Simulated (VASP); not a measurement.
Runs of VASP 6.6.1 on ZrTiN2. The structure is tetragonal, space group P4/mmm (No. 123). Conventional cell: a = 3.159 Å, b = 3.159 Å, c = 4.460 Å, α = 90.00°, β = 90.00°, γ = 90.00°. Zr (site symmetry 4/mmm) is surrounded by 6 N at 2.23 Å. Ti (site symmetry 4/mmm) has 6 N at 2.23 Å as nearest neighbours. N (site symmetry 4/mmm) is surrounded by 2 Ti at 2.23 Å and 4 Zr at 2.23 Å. Around N (site symmetry 4/mmm) lie 2 Zr at 2.23 Å and 4 Ti at 2.23 Å. The cell comes from a database or a generator and needn't be the stable form of this composition.

| screening parameter | gap on the mesh (eV) | pressure (GPa) |
| --- | --- | --- |
| 0.6 | none | (a) |
| 0.3 | none | -7.6 |
| 0.15 | none | -8.5 |
| 0.2 | none | -8.2 |
| 0.4 | none | (b) |
| 0.1 | none | -8.7 |

Alike in all rows: task single point; level HSE(alpha, omega); potentials or basis VASP PAW PBE potentials, release 64 (Zr_sv, Ti_sv, N); no spin polarisation; cell as given; k mesh 4 × 4 × 3; cutoff (eV) 520; smearing fermi-dirac 0.05 eV; the mesh is coarse, so values aren't converged.

Question: Fill in the values left out.

Answer: (a) -5.9; (b) -7.0.

Caveats: all runs use coarse meshes; the PAW data sets were made with another functional, which shifts forces and pressure a little.

A k mesh can miss the band edges, and the runs leave out spin-orbit coupling on Zr.

A gap of «none» marks a metal or a gap under the smearing width.

Timing: 6 timed runs behind this (HSE(alpha single point; inputs of 4 atoms) took 10 to 36 min of wall time each (median 11 min), on one MPI rank of AMD EPYC 7R13 (Zen 3). Launch command: `mpirun -np 1 vasp_std > vasp.out`. The hosts were shared with other jobs.
